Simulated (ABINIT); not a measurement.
# SiC (Moissanite 3C) (F-43m) in ABINIT: further runs

Aim: see how the results for SiC (Moissanite 3C) move with the level of theory and the settings. Levels: SOGGA, RPBE, SCAN, LDA-PZ. Tasks: band structure.

Everything below comes from runs of ABINIT 10.8.3 (patched build). Logs are shortened: lines on timing, memory, paths and dates and some standing lists are left out, and cuts for length are marked. The log counts tension as positive stress, the text compression.

**What was measured.**

From “Insight into the structural, elastic and electronic properties of a new orthorhombic 6O-SiC polytype”, 2020, pmc:7200658, for a bulk crystal of SiC: band gap 2.4 eV (indirect).

The runs below are set against these values where they give the same quantity.

**1. The structure**

Symmetry: F-43m, No. 216, cubic system. The conventional cell has a = 4.358 Å, b = 4.358 Å, c = 4.358 Å, α = 90.00°, β = 90.00°, γ = 90.00°. Around Si (site symmetry -43m) lie 4 C at 1.89 Å. Around C (site symmetry -43m) lie 4 Si at 1.89 Å.

**2. Band structure, SOGGA**

Contents of run.abi:

```
# Datasets: ground state, then fixed potential
ndtset 2

# Pseudopotentials
pp_dirpath "./"
pseudos "Si.GGA_PBE-JTH.xml, C.GGA_PBE-JTH.xml"

# Structure
acell 3*1.0
rprim
     0.0000000000     4.1177132256     4.1177132256
     4.1177132256     0.0000000000     4.1177132256
     4.1177132256     4.1177132256     0.0000000000
ntypat 2
znucl 14 6
natom 2
typat 1 2
xred
     0.0000000000     0.0000000000     0.0000000000
     0.7500000000     0.7500000000     0.7500000000

# Plane-wave basis
ecut 20.0
pawecutdg 40.0

# Exchange and correlation
ixc -150130

# Bands and occupations
occopt 3
tsmear 0.00183747

# SCF cycle
nstep 100

# Output
iomode 3
prtwf 0
prteig 0
prtebands 0
enunit 2
prtden1 1
prtvha1 1
prtvclmb1 1
prtpot1 1

# Dataset 1
kptopt1 1
ngkpt1 10 10 10
nshiftk1 1
shiftk1 0.0 0.0 0.0
nband1 8
tolvrs1 1.0e-9

# Dataset 2: bands along G-X-W-K-G-L-U-W-L-K
iscf2 -2
getden2 1
nband2 12
nbdbuf2 2
tolwfr2 1.0e-12
kptopt2 -9
ndivsm2 8
prteig2 1
kptbounds2
     0.0000000000     0.0000000000     0.0000000000
     0.5000000000     0.0000000000     0.5000000000
     0.5000000000     0.2500000000     0.7500000000
     0.3750000000     0.3750000000     0.7500000000
     0.0000000000     0.0000000000     0.0000000000
     0.5000000000     0.5000000000     0.5000000000
     0.6250000000     0.2500000000     0.6250000000
     0.5000000000     0.2500000000     0.7500000000
     0.5000000000     0.5000000000     0.5000000000
     0.3750000000     0.3750000000     0.7500000000
```

Potentials or basis: JTH PAW PBE v2.0.

Started as:

```bash
abinit run.abi > log 2>&1
```

run.abo:

```text
.Version 10.8.3 of ABINIT
 DATASET    1 : space group F-4 3 m (#216); Bravais cF (face-center cubic)
================================================================================
 Values of the parameters that define the memory need for DATASET  1.
     intxc =       0    ionmov =       0      iscf =      17    lmnmax =       8
     lnmax =       4     mgfft =      24  mpssoang =       2    mqgrid =    3001
     natom =       2  nloc_mem =       2    nspden =       1   nspinor =       1
    nsppol =       1      nsym =      24    n1xccc =       1    ntypat =       2
    occopt =       3   xclevel =       2
       mpw =         610          nfft =       13824          nkpt =          47
 PAW method is used; the additional fine FFT grid is defined by:
   mgfftf=        36    nfftf =     46656
================================================================================
================================================================================

 DATASET    2 : space group F-4 3 m (#216); Bravais cF (face-center cubic)
================================================================================
 Values of the parameters that define the memory need for DATASET  2.
     intxc =       0    ionmov =       0      iscf =      -2    lmnmax =       8
     lnmax =       4     mgfft =      24  mpssoang =       2    mqgrid =    3001
     natom =       2  nloc_mem =       2    nspden =       1   nspinor =       1
    nsppol =       1      nsym =      24    n1xccc =       1    ntypat =       2
    occopt =       3   xclevel =       2
       mpw =         610          nfft =       13824          nkpt =         139
 PAW method is used; the additional fine FFT grid is defined by:
   mgfftf=        36    nfftf =     46656
================================================================================
================================================================================

--------------------------------------------------------------------------------
------------- Echo of variables that govern the present computation ------------
--------------------------------------------------------------------------------
 -outvars: echo values of preprocessed input variables --------
            acell      1.0000000000E+00  1.0000000000E+00  1.0000000000E+00 Bohr
              amu      2.80855000E+01  1.20110000E+01
             ecut      2.00000000E+01 Hartree
           enunit           2
           getden1          0
           getden2          1
             iscf1         17
             iscf2         -2
                       outvar_i_n : Printing only first  50 k-points.
              ixc     -150130
           jdtset        1    2
                       outvar_i_n : Printing only first  50 k-points.
           kptopt1          1
           kptopt2         -9
         kptrlatt       10    0    0      0   10    0      0    0   10
          kptrlen1     5.82332589E+01
          kptrlen2     3.00000000E+01
            natom           2
            nband1          8
            nband2         12
           nbdbuf1          0
           nbdbuf2          2
           ndtset           2
           ndivsm1          0
           ndivsm2          8
            ngfft          24      24      24
          ngfftdg          36      36      36
             nkpt1         47
             nkpt2        139
            nstep         100
             nsym          24
           ntypat           2
           occopt           3
        pawecutdg      4.00000000E+01 Hartree
         pawxcdev           0
        prtebands           0
           prteig1          0
           prteig2          1
           prtpot1          1
           prtpot2          0
         prtvclmb1          1
         prtvclmb2          0
           prtvha1          1
           prtvha2          0
            prtwf           0
            rprim      0.0000000000E+00  4.1177132256E+00  4.1177132256E+00
                       4.1177132256E+00  0.0000000000E+00  4.1177132256E+00
                       4.1177132256E+00  4.1177132256E+00  0.0000000000E+00
           shiftk1     0.00000000E+00  0.00000000E+00  0.00000000E+00
           shiftk2     5.00000000E-01  5.00000000E-01  5.00000000E-01
          spgroup         216
           tolvrs1     1.00000000E-09
           tolvrs2     0.00000000E+00
           tolwfr1     0.00000000E+00
           tolwfr2     1.00000000E-12
           tsmear      1.83747000E-03 Hartree
[... 255 lines left out ...]
  4.94E-13  5.45E-13  6.49E-13  3.68E-07
 -2.8462E-01  2.8258E-01  2.8314E-01  2.8314E-01  5.0902E-01  5.4701E-01
  5.4961E-01  5.4961E-01  8.1409E-01  8.2349E-01  8.7838E-01  9.1268E-01
 Non-SCF case, kpt    3 (  0.04348  0.00000  0.04348), residuals and eigenvalues=
[... 670 lines left out ...]
  5.29E-13  4.65E-13  5.92E-13  7.43E-13  3.43E-13  2.97E-13  8.40E-13  5.48E-13
  8.59E-13  5.98E-13  1.66E-11  2.35E-11
 -1.0521E-01  1.3930E-02  7.9436E-02  1.9394E-01  4.0419E-01  5.9174E-01
  6.9412E-01  7.1268E-01  7.6315E-01  8.5737E-01  1.0786E+00  1.1208E+00
 Non-SCF case, kpt  138 (  0.38393  0.38393  0.73214), residuals and eigenvalues=
  1.97E-13  3.80E-13  8.41E-13  9.14E-13  5.85E-13  8.08E-13  1.40E-13  9.48E-13
  7.08E-13  4.92E-13  1.52E-10  6.81E-11
 -1.0062E-01  1.5346E-02  7.4242E-02  1.9004E-01  3.9724E-01  5.7900E-01
  7.0732E-01  7.2803E-01  7.5902E-01  8.6343E-01  1.0849E+00  1.1401E+00
 Non-SCF case, kpt  139 (  0.37500  0.37500  0.75000), residuals and eigenvalues=
  5.63E-13  4.17E-13  7.89E-13  4.51E-13  2.51E-13  9.34E-13  5.86E-13  7.56E-13
  6.31E-13  9.05E-13  3.27E-10  3.68E-09
 -9.7836E-02  1.4078E-02  7.5360E-02  1.8672E-01  3.9133E-01  5.6519E-01
  7.1755E-01  7.3992E-01  7.5892E-01  8.7376E-01  1.0860E+00  1.1560E+00

--- !ResultsGS
iteration_state: {dtset: 2, }
comment   : Summary of ground state results
lattice_vectors:
- [  0.0000000,   4.1177132,   4.1177132, ]
- [  4.1177132,   0.0000000,   4.1177132, ]
- [  4.1177132,   4.1177132,   0.0000000, ]
lattice_lengths: [   5.82333,    5.82333,    5.82333, ]
lattice_angles: [ 60.000,  60.000,  60.000, ] # degrees, (23, 13, 12)
lattice_volume:   1.3963629E+02
convergence: {deltae:  0.000E+00, res2:  0.000E+00, residm:  9.995E-13, diffor:  0.000E+00, }
etotal    :  -9.70944654E+00
entropy   :   0.00000000E+00
fermie    :   3.05730131E-01
cartesian_stress_tensor: null
pressure_GPa: null
xred      :
- [  0.0000E+00,   0.0000E+00,   0.0000E+00, Si]
- [  7.5000E-01,   7.5000E-01,   7.5000E-01,  C]
cartesian_forces: null
force_length_stats: {min: null, max: null, mean: null, }
...

 Integrated electronic density in atomic spheres:
 ------------------------------------------------
 Atom  Sphere_radius  Integrated_density
    1        1.90945          1.68604616
    2        1.50737          2.53918604

================================================================================

 ----iterations are completed or convergence reached----

 Mean square residual over all n,k,spin=   56.275E-14; max=  99.954E-14
 reduced coordinates (array xred) for    2 atoms
       0.000000000000      0.000000000000      0.000000000000
       0.750000000000      0.750000000000      0.750000000000

 cartesian coordinates (angstrom) at end:
    1      0.00000000000000     0.00000000000000     0.00000000000000
    2      3.26849999781472     3.26849999781472     3.26849999781472
 length scales=  1.000000000000  1.000000000000  1.000000000000 bohr
              =  0.529177210544  0.529177210544  0.529177210544 angstroms
 Eigenvalues (hartree) for nkpt= 139  k points:
 kpt#   1, nband= 12, wtk=  1.00000, kpt=  0.0000  0.0000  0.0000 (reduced coord)
  -0.28508    0.28409    0.28409    0.28409    0.50767    0.54825    0.54825    0.54825
   0.82297    0.82297    0.87720    0.91173
 kpt#   2, nband= 12, wtk=  1.00000, kpt=  0.0217  0.0000  0.0217 (reduced coord)
  -0.28462    0.28258    0.28314    0.28314    0.50902    0.54701    0.54961    0.54961
   0.81409    0.82349    0.87838    0.91268
 kpt#   3, nband= 12, wtk=  1.00000, kpt=  0.0435  0.0000  0.0435 (reduced coord)
  -0.28325    0.27819    0.28035    0.28035    0.51275    0.54352    0.55364    0.55364
   0.79334    0.82505    0.88350    0.91551
 kpt#   4, nband= 12, wtk=  1.00000, kpt=  0.0652  0.0000  0.0652 (reduced coord)
  -0.28097    0.27125    0.27593    0.27593    0.51758    0.53879    0.56011    0.56011
   0.76828    0.82765    0.89281    0.92023
 kpt#   5, nband= 12, wtk=  1.00000, kpt=  0.0870  0.0000  0.0870 (reduced coord)
  -0.27778    0.26222    0.27015    0.27015    0.51916    0.53666    0.56872    0.56872
   0.74268    0.83128    0.90565    0.92684
 kpt#   6, nband= 12, wtk=  1.00000, kpt=  0.1087  0.0000  0.1087 (reduced coord)
  -0.27370    0.25152    0.26333    0.26333    0.51290    0.54098    0.57915    0.57915
[... 385 lines left out ...]
 kpt# 135, nband= 12, wtk=  1.00000, kpt=  0.4107  0.4107  0.6786 (reduced coord)
  -0.11674    0.00395    0.10468    0.20320    0.42114    0.60597    0.66167    0.68886
   0.77449    0.85618    1.03739    1.09918
 kpt# 136, nband= 12, wtk=  1.00000, kpt=  0.4018  0.4018  0.6964 (reduced coord)
  -0.11078    0.00971    0.09022    0.19835    0.41216    0.60166    0.67861    0.69858
   0.76843    0.85518    1.06224    1.10668
 kpt# 137, nband= 12, wtk=  1.00000, kpt=  0.3929  0.3929  0.7143 (reduced coord)
  -0.10521    0.01393    0.07944    0.19394    0.40419    0.59174    0.69412    0.71268
   0.76315    0.85737    1.07857    1.12076
 kpt# 138, nband= 12, wtk=  1.00000, kpt=  0.3839  0.3839  0.7321 (reduced coord)
  -0.10062    0.01535    0.07424    0.19004    0.39724    0.57900    0.70732    0.72803
   0.75902    0.86343    1.08485    1.14009
 kpt# 139, nband= 12, wtk=  1.00000, kpt=  0.3750  0.3750  0.7500 (reduced coord)
  -0.09784    0.01408    0.07536    0.18672    0.39133    0.56519    0.71755    0.73992
   0.75892    0.87376    1.08603    1.15603
 Eigenvalues (   eV  ) for nkpt= 139  k points:
 kpt#   1, nband= 12, wtk=  1.00000, kpt=  0.0000  0.0000  0.0000 (reduced coord)
  -7.75731    7.73056    7.73056    7.73056   13.81434   14.91851   14.91851   14.91851
  22.39416   22.39416   23.86972   24.80953
 kpt#   2, nband= 12, wtk=  1.00000, kpt=  0.0217  0.0000  0.0217 (reduced coord)
  -7.74488    7.68950    7.70463    7.70463   13.85112   14.88482   14.95571   14.95571
  22.15260   22.40831   23.90207   24.83529
 kpt#   3, nband= 12, wtk=  1.00000, kpt=  0.0435  0.0000  0.0435 (reduced coord)
  -7.70762    7.56993    7.62880    7.62880   13.95271   14.78992   15.06522   15.06522
  21.58797   22.45075   24.04138   24.91219
 kpt#   4, nband= 12, wtk=  1.00000, kpt=  0.0652  0.0000  0.0652 (reduced coord)
  -7.64558    7.38115    7.50847    7.50847   14.08398   14.66120   15.24131   15.24131
  20.90587   22.52145   24.29457   25.04062
 kpt#   5, nband= 12, wtk=  1.00000, kpt=  0.0870  0.0000  0.0870 (reduced coord)
  -7.55887    7.13524    7.35123    7.35123   14.12711   14.60326   15.47577   15.47577
  20.20936   22.62035   24.64401   25.22051
 kpt#   6, nband= 12, wtk=  1.00000, kpt=  0.1087  0.0000  0.1087 (reduced coord)
  -7.44766    6.84422    7.16557    7.16557   13.95661   14.72071   15.75934   15.75934
[... 386 lines left out ...]
  -3.17673    0.10738    2.84859    5.52935   11.45980   16.48917   18.00498   18.74485
  21.07508   23.29798   28.22881   29.91023
 kpt# 136, nband= 12, wtk=  1.00000, kpt=  0.4018  0.4018  0.6964 (reduced coord)
  -3.01460    0.26428    2.45489    5.39727   11.21547   16.37201   18.46594   19.00936
  20.91001   23.27071   28.90505   30.11436
 kpt# 137, nband= 12, wtk=  1.00000, kpt=  0.3929  0.3929  0.7143 (reduced coord)
  -2.86300    0.37905    2.16156    5.27726   10.99847   16.10199   18.88795   19.39308
  20.76636   23.33020   29.34928   30.49754
 kpt# 138, nband= 12, wtk=  1.00000, kpt=  0.3839  0.3839  0.7321 (reduced coord)
  -2.73807    0.41759    2.02023    5.17132   10.80943   15.75552   19.24708   19.81082
  20.65401   23.49506   29.52037   31.02335
 kpt# 139, nband= 12, wtk=  1.00000, kpt=  0.3750  0.3750  0.7500 (reduced coord)
  -2.66224    0.38309    2.05065    5.08102   10.64854   15.37955   19.52564   20.13428
  20.65129   23.77611   29.55238   31.45705

== END DATASET(S) ==============================================================
================================================================================

 -outvars: echo values of variables after computation  --------
            acell      1.0000000000E+00  1.0000000000E+00  1.0000000000E+00 Bohr
           etotal1    -9.7094465432E+00
            fcart1    -3.2695880889E-29 -3.2695880889E-29  9.8087642666E-29
                       3.2695880889E-29  3.2695880889E-29 -9.8087642666E-29
            rprim      0.0000000000E+00  4.1177132256E+00  4.1177132256E+00
                       4.1177132256E+00  0.0000000000E+00  4.1177132256E+00
                       4.1177132256E+00  4.1177132256E+00  0.0000000000E+00
           strten1     5.9188676649E-05  5.9188676649E-05  5.9188676649E-05
                       0.0000000000E+00  0.0000000000E+00  0.0000000000E+00
           xangst      0.0000000000E+00  0.0000000000E+00  0.0000000000E+00
                       3.2684999978E+00  3.2684999978E+00  3.2684999978E+00
             xred      0.0000000000E+00  0.0000000000E+00  0.0000000000E+00
                       7.5000000000E-01  7.5000000000E-01  7.5000000000E-01
 Calculation completed.
```

It took 17 s on 1 thread of AMD EPYC 9R45 (Zen 5), shared host; peak memory 0.12 GiB.

Results:

```yaml
Free_energy: -264.2075 eV
Pressure: -1.7 GPa
Band_gap_on_the_k_mesh: 1.14 eV, indirect (least direct gap 4.39 eV)
Band_gap_along_the_path: 1.14 eV, indirect (least direct gap 4.39 eV)
Valence_electrons_inside_the_program's_atomic_spheres: Si 1.69; C 2.54
```

Levels at the corners of the path, in eV from the valence-band top:
| point | band 1 | band 2 | band 3 | band 4 | band 5 | band 6 | band 7 | band 8 | band 9 |
| --- | --- | --- | --- | --- | --- | --- | --- | --- | --- |
| Γ | -15.49 | 0.00 | 0.00 | 0.00 | 6.08 | 7.19 | 7.19 | 7.19 | 14.66 |
| X | -10.40 | -7.89 | -3.25 | -3.25 | 1.14 | 4.14 | 14.01 | 14.01 | 14.65 |
| W | -10.15 | -7.08 | -5.11 | -4.82 | 5.08 | 9.34 | 9.42 | 9.59 | 14.23 |
| K | -10.39 | -7.35 | -5.68 | -2.65 | 2.92 | 7.65 | 11.80 | 12.40 | 12.92 |
| Γ | -15.49 | 0.00 | 0.00 | 0.00 | 6.08 | 7.19 | 7.19 | 7.19 | 14.66 |
| L | -11.87 | -8.67 | -1.07 | -1.07 | 5.33 | 7.11 | 7.11 | 9.82 | 15.91 |
| U | -10.39 | -7.35 | -5.68 | -2.65 | 2.92 | 7.65 | 11.80 | 12.40 | 12.92 |
| W | -10.15 | -7.08 | -5.11 | -4.82 | 5.08 | 9.34 | 9.42 | 9.59 | 14.23 |
| L | -11.87 | -8.67 | -1.07 | -1.07 | 5.33 | 7.11 | 7.11 | 9.82 | 15.91 |
| K | -10.39 | -7.35 | -5.68 | -2.65 | 2.92 | 7.65 | 11.80 | 12.40 | 12.92 |

Caveat: the PAW data sets were made with another functional, which shifts forces and pressure a little.

[end of part 1 of 2]
